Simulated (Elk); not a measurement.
# Ni3Pt (Pm-3m): Fourier components of the computed spin density

```
CELL_PARAMETERS angstrom
3.62457 0.00000 0.00000
0.00000 3.62457 0.00000
0.00000 0.00000 3.62457
ATOMIC_POSITIONS crystal
Ni 0.50000 0.00000 0.50000
Ni 0.00000 0.50000 0.50000
Ni 0.50000 0.50000 0.00000
Pt 0.00000 0.00000 0.00000
```

The geometry is a structure from the Materials Project, held fixed and not relaxed.

Settings: LDA, 8×8×8 k mesh, Fermi–Dirac smearing of 0.05 eV. Elk is version 11.2.3 with local patches, all-electron APW+lo. Site moments are integrated in spheres about the atoms. Seed fields start moments on Ni1↑, Ni2↑, Ni3↑, Pt4↑.

Site moments (μB): Ni1 0.65, Ni2 0.65, Ni3 0.65, Pt4 0.32. Cell moment 2.18 μB.

F_M is the Fourier component of the spin density over the cell (no orbital part, no thermal factor), F_c that of the electron density; indices refer to the reciprocal vectors of the cell shown.

```csv
h k l,equivalent reflections,sin θ/λ (1/Å),size of F_M (μB/cell),size of F_c (e/cell)
0 0 0,1,0.000,2.185,162.00
-1 0 0,6,0.138,0.326,46.54
0 -1 1,12,0.195,0.337,44.09
-1 -1 1,8,0.239,1.535,125.03
-2 0 0,6,0.276,1.327,118.33
1 0 2,24,0.308,0.312,39.55
1 1 2,24,0.338,0.297,38.49
0 -2 2,12,0.390,0.799,99.92
-1 -2 2,24,0.414,0.230,35.97
0 -3 0,6,0.414,0.241,35.96
-3 0 1,24,0.436,0.218,35.29
-3 -1 -1,24,0.458,0.552,90.56
2 -2 2,8,0.478,0.530,87.89
2 3 0,24,0.497,0.175,33.46
-1 2 3,48,0.516,0.162,32.95
0 4 0,6,0.552,0.282,79.42
-2 2 3,24,0.569,0.123,31.49
4 0 1,24,0.569,0.126,31.52
```

Elk makes no search for lower states. Spin–orbit coupling is left out although heavy atoms are present. None of this fixes the real material's magnetic order: only patterns that fit the cell were computed, at zero temperature, with a functional that can overstate moments.

Cost: the Elk run behind this (4 atoms in its input) took 3.5 min of wall time on 2 threads of Arm Neoverse V1. The command was `OMP_NUM_THREADS=2 elk`. The host was shared with other jobs.
